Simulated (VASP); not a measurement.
# BaO2 (I4/mmm) in VASP: notebook

One crystal, BaO2, is run at these levels: PBE; tasks: single point.

Program: VASP 6.6.1. These are calculated values, not measurements. Logs are shortened: lines on timing, memory, paths and dates and some standing lists are left out, and cuts for length are marked.

## (1) Starting point

It takes space group I4/mmm (No. 139, tetragonal). Conventional cell: a = 3.835 Å, b = 3.835 Å, c = 6.924 Å, α = 90.00°, β = 90.00°, γ = 90.00°. Ba (site symmetry 4/mmm) has 10 O at 2.72 to 2.81 Å as nearest neighbours. O (site symmetry 4mm) has 1 O at 1.49 Å as nearest neighbours.

## (2) Single point, PBE

INCAR

```
SYSTEM = BaO2
ALGO     = Fast           ! electronic algorithm
EDIFF    = 1E-7           ! SCF threshold, eV
ENCUT    = 520            ! plane-wave cutoff, eV
GGA      = PE             ! functional
ISIF     = 2              ! what is computed and relaxed
ISMEAR   = 0              ! smearing method
LASPH    = .True.         ! aspherical terms in the spheres
LCHARG   = .True.         ! write CHGCAR
LELF     = .True.         ! ELF
LREAL    = .False.        ! projectors in reciprocal space
LVHAR    = .True.       
LWAVE    = .False.        ! write WAVECAR
NBANDS   = 18             ! bands
NELM     = 100            ! most SCF steps
PREC     = Accurate       ! precision mode
SIGMA    = 0.05           ! smearing width, eV
```

KPOINTS

```
k-points
0
Gamma
  12 12 12
  0 0 0
```

POSCAR

```
BaO2
1.0
   -1.9173445679      1.9173445679      3.4618286095
    1.9173445679     -1.9173445679      3.4618286095
    1.9173445679      1.9173445679     -3.4618286095
Ba O
1 2
Direct
    0.0000000000      0.0000000000      0.0000000000
    0.3922837480      0.3922837480      0.0000000000
    0.6077162520      0.6077162520      0.0000000000
```

Potentials or basis: VASP PAW PBE potentials, release 64 (Ba_sv, O).

On the command line:

```bash
$ cat potpaw_PBE.64/Ba_sv/POTCAR potpaw_PBE.64/O/POTCAR > POTCAR
$ mpirun -np 1 vasp_std > vasp.out
```

OUTCAR:

```text
SYSTEM = BaO2
   EDIFF = 1E-7
   ENCUT = 520
   GGA = PE
   ISIF = 2
   ISMEAR = 0
   LASPH = .True.
   LREAL = .False.
   NELM = 100
   PREC = Accurate

 ion  position               nearest neighbor table
   1  0.000  0.000  0.000-   2 2.72   3 2.72   3 2.81   2 2.81   3 2.81   3 2.81   3 2.81   2 2.81
                             2 2.81   2 2.81
   2  0.392  0.392  0.000-   3 1.49   1 2.72   1 2.81   1 2.81   1 2.81   1 2.81
   3  0.608  0.608  0.000-   2 1.49   1 2.72   1 2.81   1 2.81   1 2.81   1 2.81

  LATTYP: Found a body centered tetragonal cell.
 ALAT       =     3.8346891358
 C/A-ratio  =     1.8055328539

  Lattice vectors:

 A1 = (  -1.9173445679,   1.9173445679,   3.4618286095)
 A2 = (   1.9173445679,  -1.9173445679,   3.4618286095)
 A3 = (   1.9173445679,   1.9173445679,  -3.4618286095)

Analysis of symmetry for initial positions (statically):
=====================================================================
 Subroutine PRICEL returns:
 Original cell was already a primitive cell.

 Routine SETGRP: Setting up the symmetry group for a
 body centered tetragonal supercell.

 Subroutine GETGRP returns: Found 16 space group operations
 (whereof 16 operations were pure point group operations)
 out of a pool of 16 trial point group operations.

The static configuration has the point symmetry D_4h.

Analysis of symmetry for dynamics (positions and initial velocities):
=====================================================================
 Subroutine PRICEL returns:
 Original cell was already a primitive cell.

 Routine SETGRP: Setting up the symmetry group for a
 body centered tetragonal supercell.

 Subroutine GETGRP returns: Found 16 space group operations
 (whereof 16 operations were pure point group operations)
 out of a pool of 16 trial point group operations.

The dynamic configuration has the point symmetry D_4h.

 Subroutine INISYM returns: Found 16 space group operations
 (whereof 16 operations are pure point group operations),
 and found     1 'primitive' translations

----------------------------------------------------------------------------------------

                                     Primitive cell

  volume of cell :      50.9056

  direct lattice vectors                    reciprocal lattice vectors
    -1.917344568  1.917344568  3.461828609     0.000000000  0.260777332  0.144432338
     1.917344568 -1.917344568  3.461828609     0.260777332  0.000000000  0.144432338
     1.917344568  1.917344568 -3.461828609     0.260777332  0.260777332  0.000000000

  length of vectors
[... 88 lines left out ...]
   IBRION =     -1    ionic relax: 0-MD 1-quasi-New 2-CG
   NFREE  =      0    steps in history (QN), initial steepest desc. (CG)
   ISIF   =      2    stress and relaxation
   ISYM   =      2    0-nonsym 1-usesym 2-fastsym
   POTIM  = 0.5000    time-step for ionic-motion
   TEBEG  =    0.0;   TEEND  =   0.0 temperature during run
   PSTRESS=    0.0 pullay stress
   NELECT =      22.0000    total number of electrons
   NUPDOWN=      -1.0000    fix difference up-down
   EMIN   =  10.00;   EMAX   =-10.00  energy-range for DOS
   EFERMI =   0.00;   METHOD = LEGACY
   ISMEAR =     0;   SIGMA  =   0.05  broadening in eV -4-tet -1-fermi 0-gaus
   EFERMI_NEDOS =   21; number of points for ismear=-14 and -15
   IALGO  =     68    algorithm
   IMIX   =      4    mixing-type and parameters
     AMIX     =   0.40;   BMIX     =  1.00
     AMIX_MAG =   1.60;   BMIX_MAG =  1.00
  volume/ion in A,a.u.               =      16.97       114.51
  Fermi-wavevector in a.u.,A,eV,Ry     =   1.237733  2.338977 20.843906  1.531984
  Thomas-Fermi vector in A             =   2.372288
   LORBIT       =      0    0 simple, 1 ext, 2 COOP (PROOUT), +10 PAW based schemes
   GGA     = PE    functional components
   LHFCALC =     F    Hartree Fock is set to
   AEXX    =    0.0000 exact exchange contribution
   IVDW    =     0    specifies the selected vdW correction
   LEPSILON=     F    determine dielectric tensor
   LRPA    =     F    only Hartree local field effects (RPA)
 non-spin polarized calculation
 RMM-DIIS sequential band-by-band and
 Gauss-broadening in eV      SIGMA  =   0.05
  energy-cutoff  :      520.00
  volume of cell :       50.91
 maximum number of plane-waves:      1388
 NGX is ok and might be reduce to    36
   NGX = 17   NGY = 17   NGZ = 17

 number of electron      22.0000000 magnetization

 Free energy of the ion-electron system (eV)
  ---------------------------------------------------
  ext. energy  EPLUGINS =         0.00000000
  ---------------------------------------------------
  free energy    TOTEN  =       -17.36705079 eV

  energy without entropy =      -17.36705079  energy(sigma->0) =      -17.36705079

 E-fermi :   2.5412     XC(G=0):  -9.7978

 val. band max:        2.3168014462   @ k =   0.5000   0.5000   0.5000
 cond. band min:       4.5291867827   @ k =   0.5000   0.5000   0.5000
 fundamental gap:      2.2123853364
 Fermi energy:         2.5411903947

 k-point     1 :       0.0000    0.0000    0.0000
  band No.  band energies     occupation
      1     -24.0830      2.00000
      2     -18.2376      2.00000
      3     -11.9976      2.00000
      4      -8.8676      2.00000
      5      -8.8260      2.00000
      6      -8.8260      2.00000
[... 481 lines left out ...]
      5      -8.9981      2.00000
      6      -8.9598      2.00000
[... 10 lines left out ...]
     17      11.0463      0.00000
     18      11.9516      0.00000

 [... further k-points ...]

------------------------ aborting loop because EDIFF is reached ----------------------------------------

  FORCE on cell =-STRESS in cart. coord.  units (eV):
  Direction    XX          YY          ZZ          XY          YZ          ZX
  --------------------------------------------------------------------------------------
  -------------------------------------------------------------------------------------
  Total        0.5517694      0.5517694      0.7285545      0.0000000     -0.0000000      0.0000000
  in kB       17.3660993     17.3660993     22.9301416      0.0000000     -0.0000000      0.0000000
  external PRESSURE =      19.2207801 kB  Pullay stress =       0.0000000 kB

 VOLUME and BASIS-vectors are now :
 -----------------------------------------------------------------------------
  energy-cutoff  :      520.00
  volume of cell :       50.91
      direct lattice vectors                 reciprocal lattice vectors
    -1.917344568  1.917344568  3.461828609     0.000000000  0.260777332  0.144432338
     1.917344568 -1.917344568  3.461828609     0.260777332  0.000000000  0.144432338
     1.917344568  1.917344568 -3.461828609     0.260777332  0.260777332  0.000000000

 POSITION                                       TOTAL-FORCE (eV/Angst)
 -----------------------------------------------------------------------------------
      0.00000      0.00000      0.00000        -0.000000     -0.000000     -0.000000
      0.00000      0.00000      2.71604        -0.000000     -0.000000     -0.215897
      0.00000      0.00000      4.20762         0.000000      0.000000      0.215897
 -----------------------------------------------------------------------------------
    total drift:                               -0.000000      0.000000     -0.000000

  FREE ENERGIE OF THE ION-ELECTRON SYSTEM (eV)
  ---------------------------------------------------
  free  energy   TOTEN  =       -17.3670507935 eV

  energy  without entropy=      -17.3670507935  energy(sigma->0) =      -17.36705079
```

OSZICAR:

```text
N       E                     dE             d eps       ncg     rms          rms(c)
DAV:   1     0.120859972331E+03    0.12086E+03   -0.11671E+04  5868   0.115E+03
DAV:   2    -0.128582975356E+02   -0.13372E+03   -0.12950E+03  7764   0.241E+02
DAV:   3    -0.189202158842E+02   -0.60619E+01   -0.60310E+01  7190   0.522E+01
[... 11 lines left out ...]
RMM:  15    -0.173670485217E+02   -0.28335E-05   -0.33935E-05  9499   0.187E-02    0.144E-03
RMM:  16    -0.173670499246E+02   -0.14029E-05   -0.12699E-05  8677   0.958E-03    0.450E-04
RMM:  17    -0.173670504921E+02   -0.56755E-06   -0.51544E-06  7326   0.544E-03    0.782E-04
RMM:  18    -0.173670507092E+02   -0.21705E-06   -0.19917E-06  6556   0.323E-03    0.608E-04
RMM:  19    -0.173670507935E+02   -0.84304E-07   -0.89025E-07  6171   0.268E-03
   1 F= -.17367051E+02 E0= -.17367051E+02  d E =-.745678E-13
```

stdout:

```text
POSCAR found type information on POSCAR BaO
 POSCAR found :  2 types and       3 ions
 scaLAPACK will be used
 LDA part: xc-table for (Slater+PW92), standard interpolation
 POSCAR, INCAR and KPOINTS ok, starting setup
 FFT: planning ... GRIDC
 FFT: planning ... GRID_SOFT
 FFT: planning ... GRID
 WAVECAR not read
 entering main loop
WARNING in EDDRMM: call to ZHEGV failed, returncode =   8  4     14
WARNING in EDDRMM: call to ZHEGV failed, returncode =   8  4     17
WARNING in EDDRMM: call to ZHEGV failed, returncode =   8  4     16
WARNING in EDDRMM: call to ZHEGV failed, returncode =   8  4     12
WARNING in EDDRMM: call to ZHEGV failed, returncode =   6  3     13
 num prob WARNING in EDDRMM: call to ZHEGV failed, returncode =   8  4     17
 num prob WARNING in EDDRMM: call to ZHEGV failed, returncode =   6  3     16
 num prob  num prob  num prob WARNING in EDDRMM: call to ZHEGV failed, returncode =   6  3     13
 num prob  num prob  num prob  num prob RMM:  18    -0.173670507092E+02   -0.21705E-06   -0.19917E-06  6556   0.323E-03    0.608E-04
 num prob  num prob WARNING in EDDRMM: call to ZHEGV failed, returncode =   6  3     16
 num prob  num prob  num prob WARNING in EDDRMM: call to ZHEGV failed, returncode =   8  4     14
 num prob RMM:  19    -0.173670507935E+02   -0.84304E-07   -0.89025E-07  6171   0.268E-03
```

Wall time 5.5 min (1 thread of Intel Xeon Platinum 8488C (Sapphire Rapids), shared host); peak memory 0.31 GiB.

What came out:

| Quantity | Value |
| --- | --- |
| Free energy | -17.3671 eV |
| Pressure | 1.9 GPa |
| Largest force | 0.216 eV/Å |
| Band gap on the k mesh | 2.21 eV, direct |

Forces on the atoms (eV/Å):
```
Ba   0.000  0.000  0.000
O    0.000  0.000 -0.216
O    0.000  0.000  0.216
```

Stress tensor (GPa, compression positive):
```
1.74 0.00 0.00
0.00 1.74 0.00
0.00 0.00 2.29
```

Levels at points of the mesh, in eV from the valence-band top:
```
           k point  band 9  band 10  band 11  band 12  band 13  band 14
(0.00, 0.00, 0.00)   -3.41    -1.07    -1.07     3.27     4.56     5.00
(0.50, 0.00, 0.00)   -4.46    -0.42    -0.29     3.02     4.92     5.88
(0.50, 0.50, 0.00)   -3.10    -2.14    -0.26     4.71     6.18     6.42
(0.50, 0.50, 0.50)   -3.44     0.00     0.00     2.21     4.16     5.74
```

Caveat: spin-orbit coupling is left out, which moves the levels of the heavy elements.

## (3) Single point, PBE

INCAR

```
SYSTEM = BaO2
  PREC = Accurate
  ENCUT = 520
  EDIFF = 1E-7
  ISMEAR = 0
  SIGMA = 0.05
  LREAL = .False.
  LASPH = .True.
  NELM = 100
  ALGO = Normal
  ISIF = 2
  LWAVE = .False.
  LCHARG = .True.
  GGA = PE
  LELF = .True.
  LVHAR = .True.
  NBANDS = 18
```

KPOINTS

```
regular mesh
0
Gamma
  10 10 10
  0 0 0
```

POSCAR is that of step 2.

Potentials or basis: VASP PAW PBE potentials, release 64 (Ba_sv, O).

On the command line:

```bash
$ cat potpaw_PBE.64/Ba_sv/POTCAR potpaw_PBE.64/O/POTCAR > POTCAR
$ mpirun -np 1 vasp_std > vasp.out
```

OUTCAR:

```text
SYSTEM = BaO2
   PREC = Accurate
   ENCUT = 520
   EDIFF = 1E-7
   ISMEAR = 0
   LREAL = .False.
   LASPH = .True.
   NELM = 100
   ISIF = 2
   GGA = PE

 ion  position               nearest neighbor table
   1  0.000  0.000  0.000-   2 2.72   3 2.72   3 2.81   2 2.81   3 2.81   3 2.81   3 2.81   2 2.81
                             2 2.81   2 2.81
   2  0.392  0.392  0.000-   3 1.49   1 2.72   1 2.81   1 2.81   1 2.81   1 2.81
   3  0.608  0.608  0.000-   2 1.49   1 2.72   1 2.81   1 2.81   1 2.81   1 2.81

  LATTYP: Found a body centered tetragonal cell.
 ALAT       =     3.8346891358
 C/A-ratio  =     1.8055328539

  Lattice vectors:

 A1 = (  -1.9173445679,   1.9173445679,   3.4618286095)
 A2 = (   1.9173445679,  -1.9173445679,   3.4618286095)
 A3 = (   1.9173445679,   1.9173445679,  -3.4618286095)

Analysis of symmetry for initial positions (statically):
=====================================================================
 Subroutine PRICEL returns:
 Original cell was already a primitive cell.

 Routine SETGRP: Setting up the symmetry group for a
 body centered tetragonal supercell.

 Subroutine GETGRP returns: Found 16 space group operations
 (whereof 16 operations were pure point group operations)
 out of a pool of 16 trial point group operations.

The static configuration has the point symmetry D_4h.

Analysis of symmetry for dynamics (positions and initial velocities):
=====================================================================
 Subroutine PRICEL returns:
 Original cell was already a primitive cell.

 Routine SETGRP: Setting up the symmetry group for a
 body centered tetragonal supercell.

 Subroutine GETGRP returns: Found 16 space group operations
 (whereof 16 operations were pure point group operations)
 out of a pool of 16 trial point group operations.

The dynamic configuration has the point symmetry D_4h.

 Subroutine INISYM returns: Found 16 space group operations
 (whereof 16 operations are pure point group operations),
 and found     1 'primitive' translations

[... 117 lines left out ...]
  volume/ion in A,a.u.               =      16.97       114.51
  Fermi-wavevector in a.u.,A,eV,Ry     =   1.237733  2.338977 20.843906  1.531984
  Thomas-Fermi vector in A             =   2.372288
   LORBIT       =      0    0 simple, 1 ext, 2 COOP (PROOUT), +10 PAW based schemes
   GGA     = PE    functional components
   LHFCALC =     F    Hartree Fock is set to
   AEXX    =    0.0000 exact exchange contribution
   IVDW    =     0    specifies the selected vdW correction
   LEPSILON=     F    determine dielectric tensor
   LRPA    =     F    only Hartree local field effects (RPA)
 non-spin polarized calculation
 Gauss-broadening in eV      SIGMA  =   0.05
  energy-cutoff  :      520.00
  volume of cell :       50.91
 maximum number of plane-waves:      1389
 NGX is ok and might be reduce to    36
   NGX = 17   NGY = 17   NGZ = 17

 number of electron      22.0000000 magnetization

 Free energy of the ion-electron system (eV)
  ---------------------------------------------------
  ext. energy  EPLUGINS =         0.00000000
  ---------------------------------------------------
  free energy    TOTEN  =       -17.36705186 eV

  energy without entropy =      -17.36705186  energy(sigma->0) =      -17.36705186

 E-fermi :   2.6139     XC(G=0):  -9.7978

 val. band max:        2.3164367573   @ k =   0.5000   0.5000   0.5000
 cond. band min:       4.5292020755   @ k =   0.5000   0.5000   0.5000
 fundamental gap:      2.2127653182
 Fermi energy:         2.6139349021

 k-point     1 :       0.0000    0.0000    0.0000
  band No.  band energies     occupation
      1     -24.0829      2.00000
      2     -18.2380      2.00000
      3     -11.9979      2.00000
      4      -8.8675      2.00000
      5      -8.8259      2.00000
      6      -8.8259      2.00000
[... 481 lines left out ...]
      5      -9.2689      2.00000
      6      -8.9223      2.00000
[... 10 lines left out ...]
     17      11.5308      0.00000
     18      13.5428      0.00000

 [... further k-points ...]

------------------------ aborting loop because EDIFF is reached ----------------------------------------

  FORCE on cell =-STRESS in cart. coord.  units (eV):
  Direction    XX          YY          ZZ          XY          YZ          ZX
  --------------------------------------------------------------------------------------
  -------------------------------------------------------------------------------------
  Total        0.5563915      0.5563915      0.7315082      0.0000000      0.0000000      0.0000000
  in kB       17.5115731     17.5115731     23.0231043      0.0000000      0.0000000      0.0000000
  external PRESSURE =      19.3487502 kB  Pullay stress =       0.0000000 kB

 VOLUME and BASIS-vectors are now :
 -----------------------------------------------------------------------------
  energy-cutoff  :      520.00
  volume of cell :       50.91
      direct lattice vectors                 reciprocal lattice vectors
    -1.917344568  1.917344568  3.461828609     0.000000000  0.260777332  0.144432338
     1.917344568 -1.917344568  3.461828609     0.260777332  0.000000000  0.144432338
     1.917344568  1.917344568 -3.461828609     0.260777332  0.260777332  0.000000000

 POSITION                                       TOTAL-FORCE (eV/Angst)
 -----------------------------------------------------------------------------------
      0.00000      0.00000      0.00000        -0.000000     -0.000000      0.000000
      0.00000      0.00000      2.71604         0.000000      0.000000     -0.215716
      0.00000      0.00000      4.20762        -0.000000     -0.000000      0.215716
 -----------------------------------------------------------------------------------
    total drift:                               -0.000000      0.000000     -0.000000

  FREE ENERGIE OF THE ION-ELECTRON SYSTEM (eV)
  ---------------------------------------------------
  free  energy   TOTEN  =       -17.3670518581 eV

  energy  without entropy=      -17.3670518581  energy(sigma->0) =      -17.36705186
```

Run time: 2.3 min. Hardware: 1 thread of Intel Xeon Platinum 8488C (Sapphire Rapids), shared host; peak memory 0.26 GiB.

Results:

```yaml
Free_energy: -17.3671 eV
Pressure: 1.9 GPa
Largest_force: 0.216 eV/Å
Band_gap_on_the_k_mesh: 2.21 eV, direct
```

Forces on the atoms (eV/Å):
```
Ba   0.000  0.000  0.000
O    0.000  0.000 -0.216
O    0.000  0.000  0.216
```

Caveat: spin-orbit coupling is left out, which moves the levels of the heavy elements.
